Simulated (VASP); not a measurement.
# Te2Pd (Merenskyite) (P-3m1) in VASP: further runs, part 2 of 2

VASP 6.6.1. Earlier steps stand in the parts before.

## Step 5: Relaxation of shape and atoms at fixed volume, PBE (a relaxed cell with its volume scaled by 1.02)

Contents of INCAR:

```
ALGO = Normal ; EDIFF = 1E-7
EDIFFG = -0.01 ; ENCUT = 600
GGA = PE ; IBRION = 2
ISIF = 4 ; ISMEAR = 1
LASPH = T ; LCHARG = F
LREAL = F ; LWAVE = F
NELM = 80 ; NSW = 40
PREC = Accurate ; SIGMA = 0.1
```

Contents of KPOINTS:

```
k-points
0
Gamma
  12 12 7
```

Contents of POSCAR:

```
Te2Pd                                   
1.0
    4.1283090150      0.0000000000      0.0000000000
   -2.0641545075      3.5752204817      0.0000000000
    0.0000000000      0.0000000000      5.2335075871
  Te              Pd            
     2     1
Direct
     0.3333333332999970    0.6666666667000030    0.2629185858973155
     0.6666666667000030    0.3333333332999970    0.7370814141026846
     0.0000000000000000    0.0000000000000000    0.0000000000000000
```

Potentials or basis: VASP PAW PBE potentials, release 64 (Te, Pd).

Started as:

```console
$ cat potpaw_PBE.64/Te/POTCAR potpaw_PBE.64/Pd/POTCAR > POTCAR
$ mpirun -np 1 vasp_std > vasp.out
```

OUTCAR:

```text
EDIFF = 1E-7
   EDIFFG = -0.01
   ENCUT = 600
   GGA = PE
   IBRION = 2
   ISIF = 4
   ISMEAR = 1
   LASPH = T
   LREAL = F
   NELM = 80
   NSW = 40
   PREC = Accurate

 ion  position               nearest neighbor table
   1  0.333  0.667  0.263-   3 2.75   3 2.75   3 2.75   2 3.44   2 3.44   2 3.44   2 3.64   2 3.64
                             2 3.64
   2  0.667  0.333  0.737-   3 2.75   3 2.75   3 2.75   1 3.44   1 3.44   1 3.44   1 3.64   1 3.64
                             1 3.64
   3  0.000  0.000  0.000-   1 2.75   2 2.75   2 2.75   1 2.75   2 2.75   1 2.75

  LATTYP: Found a hexagonal cell.
 ALAT       =     4.1283090150
 C/A-ratio  =     1.2677121718

  Lattice vectors:

 A1 = (   4.1283090150,   0.0000000000,   0.0000000000)
 A2 = (  -2.0641545075,   3.5752204817,   0.0000000000)
 A3 = (   0.0000000000,   0.0000000000,   5.2335075871)

Analysis of symmetry for initial positions (statically):
=====================================================================
 Subroutine PRICEL returns:
 Original cell was already a primitive cell.

 Routine SETGRP: Setting up the symmetry group for a
 hexagonal supercell.

 Subroutine GETGRP returns: Found 12 space group operations
 (whereof 12 operations were pure point group operations)
 out of a pool of 24 trial point group operations.

The static configuration has the point symmetry D_3d.

[... 277 lines left out ...]

 Free energy of the ion-electron system (eV)
  ---------------------------------------------------
  ext. energy  EPLUGINS =         0.00000000
  ---------------------------------------------------
  free energy    TOTEN  =       -12.49467315 eV

  energy without entropy =      -12.49444652  energy(sigma->0) =      -12.49459761

 E-fermi :   7.4673     XC(G=0): -10.2072

 val. band max:        7.4661357554   @ k =   0.3333   0.2500   0.1429
 cond. band min:       7.4698691792   @ k =   0.4167   0.1667   0.1429
 fundamental gap:      0.0037334238
 Fermi energy:         7.4672694293

 k-point     1 :       0.0000    0.0000    0.0000
  band No.  band energies     occupation
      1      -5.6361      2.00000
      2      -2.7048      2.00000
      3       1.7504      2.00000
      4       2.6857      2.00000
      5       2.6857      2.00000
      6       4.2717      2.00000
      7       4.2717      2.00000
      8       5.2676      2.00000
      9       7.3632      2.05770
     10       7.3632      2.05770
     11       8.1702     -0.00000
     12       8.1702     -0.00000
     13       9.1679     -0.00000
     14      10.6339      0.00000
[... 401 lines left out ...]
      2      -3.0103      2.00000
      3       2.0964      2.00000
      4       2.7792      2.00000
      5       3.0734      2.00000
      6       3.9575      2.00000
      7       4.2030      2.00000
      8       5.0158      2.00000
      9       5.8590      2.00000
     10       6.8436      2.00000
     11       7.9932     -0.00000
     12       8.2824     -0.00000
     13       8.6240     -0.00000
     14      11.7413      0.00000
     15      12.6552      0.00000

 [... further k-points ...]

------------------------ aborting loop because EDIFF is reached ----------------------------------------

  FORCE on cell =-STRESS in cart. coord.  units (eV):
  Direction    XX          YY          ZZ          XY          YZ          ZX
  --------------------------------------------------------------------------------------
  -------------------------------------------------------------------------------------
  Total       -0.4738606     -0.4738606     -0.4495030     -0.0000000      0.0000000     -0.0000000
  in kB       -9.8286366     -9.8286366     -9.3234202     -0.0000000      0.0000000     -0.0000000
  external PRESSURE =      -9.6602311 kB  Pullay stress =       0.0000000 kB
[... 18 lines left out ...]
  FREE ENERGIE OF THE ION-ELECTRON SYSTEM (eV)
  ---------------------------------------------------
  free  energy   TOTEN  =       -12.4946731520 eV

  energy  without entropy=      -12.4944465214  energy(sigma->0) =      -12.49459761

 reached required accuracy - stopping structural energy minimisation
```

OSZICAR:

```text
N       E                     dE             d eps       ncg     rms          rms(c)
DAV:   1     0.117843322048E+03    0.11784E+03   -0.10054E+04  3360   0.140E+03
DAV:   2    -0.759150707253E+01   -0.12543E+03   -0.12254E+03  4130   0.236E+02
DAV:   3    -0.126156488215E+02   -0.50241E+01   -0.49580E+01  4130   0.495E+01
[... 35 lines left out ...]
DAV:   3    -0.124946737414E+02    0.52389E-05   -0.97031E-06  4439   0.288E-02    0.135E-02
DAV:   4    -0.124946730966E+02    0.64480E-06   -0.61513E-06  3633   0.232E-02    0.769E-03
DAV:   5    -0.124946729544E+02    0.14217E-06   -0.17378E-06  3521   0.153E-02    0.251E-03
DAV:   6    -0.124946731199E+02   -0.16550E-06   -0.15505E-07  1834   0.301E-03    0.940E-04
DAV:   7    -0.124946731520E+02   -0.32097E-07   -0.22721E-08  1701   0.129E-03
   4 F= -.12494673E+02 E0= -.12494598E+02  d E =-.272192E-02
```

CONTCAR:

```text
Te2Pd
   1.00000000000000
     4.1175226200873301   -0.0000000000000000   -0.0000000000000000
    -2.0587613100436650    3.5658791896873705    0.0000000000000000
    -0.0000000000000000    0.0000000000000000    5.2609632320820117
  Te              Pd
     2     1
Direct
     0.3333333332999970    0.6666666667000030    0.2594180645846236
     0.6666666667000030    0.3333333332999970    0.7405819354153764
     0.0000000000000000    0.0000000000000000    0.0000000000000000

  0.00000000E+00  0.00000000E+00  0.00000000E+00
  0.00000000E+00  0.00000000E+00  0.00000000E+00
  0.00000000E+00  0.00000000E+00  0.00000000E+00
```

It took 4.4 min on 1 thread of Intel Xeon 6975P-C (Granite Rapids), shared host; peak memory 0.36 GiB.

What came out:

```
Free energy                  : -12.4947 eV
Energy gained by relaxing    : 0.9 meV/atom
Ionic steps                  : 4
Pressure after relaxing      : -1.0 GPa
Largest force after relaxing : 0.004 eV/Å
Band gap on the k mesh       : none (metal or under the smearing width)
```

Forces in eV/Å, atoms in the order of the input:
```
Te   0.000  0.000  0.004
Te   0.000  0.000 -0.004
Pd   0.000  0.000  0.000
```

The path:
| step | energy change (eV) | largest force (eV/Å) | pressure (GPa) |
| --- | --- | --- | --- |
| 1 | 0.0000 | 0.1242 | -1.51 |
| 2 | -0.0015 | 0.0830 | -1.35 |
| 3 | -0.0027 | 0.0116 | -1.03 |
| 4 | -0.0027 | 0.0036 | -0.97 |

Final structure:
```
Te Pd
1.0
     4.11752    0.00000    0.00000
    -2.05876    3.56588    0.00000
     0.00000    0.00000    5.26096
Te Pd
2 1
Cartesian
  0.0000 2.3773 1.3648
  2.0588 1.1886 3.8962
  0.0000 0.0000 0.0000
```

Spin-orbit coupling is left out, which matters for the levels of Te.

## Step 6: Overview

| cell | gap on the mesh (eV) | pressure (GPa) |
| --- | --- | --- |
| atoms relaxed at fixed volume from: a relaxed cell with its volume scaled by 0.96 | none | 2.5 |
| atoms relaxed at fixed volume from: a relaxed cell with its volume scaled by 0.98 | none | 1.1 |
| atoms relaxed at fixed volume | none | 0.0 |
| atoms relaxed at fixed volume from: a relaxed cell with its volume scaled by 1.02 | none | -1.0 |

Alike in all rows: task relaxation of shape and atoms at fixed volume; level PBE; potentials or basis VASP PAW PBE potentials, release 64 (Te, Pd); no spin polarisation; k mesh 12 × 12 × 7; cutoff (eV) 600; smearing methfessel-paxton 0.1 eV.

Caveats: the relaxation stopped at its first step, so nothing moved (some runs).

Absolute energies hang on the potentials; compare differences alone.
